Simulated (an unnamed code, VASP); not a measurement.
**Two plane-wave programs on InGaAs2**

INCAR

```
SYSTEM = InGaAs2
PREC = Accurate
ENCUT = 520
EDIFF = 1E-7
ISMEAR = -1
SIGMA = 0.05
LREAL = .False.
LASPH = .True.
NELM = 80
ALGO = Normal
ISIF = 2
LWAVE = .False.
LCHARG = .False.
GGA = PS
NBANDS = 26
```

File KPOINTS:

```
Automatic mesh
0
Gamma
  7 7 7
  0 0 0
```

The input POSCAR:

```
InGaAs2
1.0
    2.1002239024      1.2125648354      6.8541970462
   -2.1002239024      1.2125648354      6.8541970462
    0.0000000000     -2.4251296707      6.8541970462
In As Ga
1 2 1
Direct
    0.6248580000      0.6248580000      0.6248580000
    0.4956040000      0.4956040000      0.4956040000
    0.0047500000      0.0047500000      0.0047500000
    0.1247890000      0.1247890000      0.1247890000
```

The input input.yaml:

```yaml
crystal:
  lattice:
    - [2.1002239024, 1.2125648354, 6.8541970462]
    - [-2.1002239024, 1.2125648354, 6.8541970462]
    - [0.0, -2.4251296707, 6.8541970462]
  atoms:
    - { symbol: In, position: [0.624858, 0.624858, 0.624858] }
    - { symbol: As, position: [0.495604, 0.495604, 0.495604] }
    - { symbol: As, position: [0.00475, 0.00475, 0.00475] }
    - { symbol: Ga, position: [0.124789, 0.124789, 0.124789] }
hamiltonian:
  xc: pbesol
  pseudopotentials: { kind: paw }
kpoints:
  mp_grid: { grid: [7, 7, 7] }
scf:
  occupations: { method: fermi_dirac, width: 0.05 }
output:
  forces: true
  stress: true
  eigenvalues: true
```

Change from the starting cell: volume scaled by 0.98.

Alike in both runs: task single point; functional PBEsol; k mesh 7 × 7 × 7; occupations fermi-dirac, width 0.05 eV; no spin polarisation.

```csv
,VASP,unnamed code
version,VASP 6.6.1,unnamed code
potentials or method,"VASP PAW PBE potentials, release 64 (In_d, As, Ga_d)",unnamed-code PAW
plane-wave cutoff (eV),520,420
valence electrons in the cell,36,56
```

The unnamed code gave:

```
gap on the k mesh at the Fermi level (eV)       : none
pressure (GPa)                                  : -1.6
largest component of the traceless stress (GPa) : 0.11
rms of the force components (eV/Å)              : 0.024
```

Question: Which values does VASP return?

Answer: gap on the k mesh at the Fermi level (eV): none; pressure (GPa): -1.5; largest component of the traceless stress (GPa): 0.11; rms of the force components (eV/Å): 0.024.

Atom by atom the forces differ by 0.001 eV/Å (rms over components). A gap of «none» marks a metal or a gap that the smearing closes. The two sets of potentials don't hold the same shells in valence.

Caveats: the PAW data sets were made with another functional, which shifts forces and pressure a little (VASP); the PAW data sets come from PBE, with cores solved anew for the run's functional, which leaves a small shift of forces and pressure (unnamed code).

Run times:

|  | VASP | unnamed code |
| --- | --- | --- |
| wall time | not given | 8.5 s |
| run on | 1 core | 1 thread |
| processor | Intel Xeon 6975P-C (Granite Rapids) | Intel Xeon at 2.3 GHz |
| launch command | `mpirun -np 1 vasp_std > vasp.out` | `dft run input.yaml --threads 1 --pin off --max-ram 3584MiB --backend cpu --events-out ev --progress --plain --runs-dir out` |

Each time is that of a single run on a shared host, so it is rough. A time includes anything else that the run computed. The unnamed code was a development build. These times show the scale of the cost.
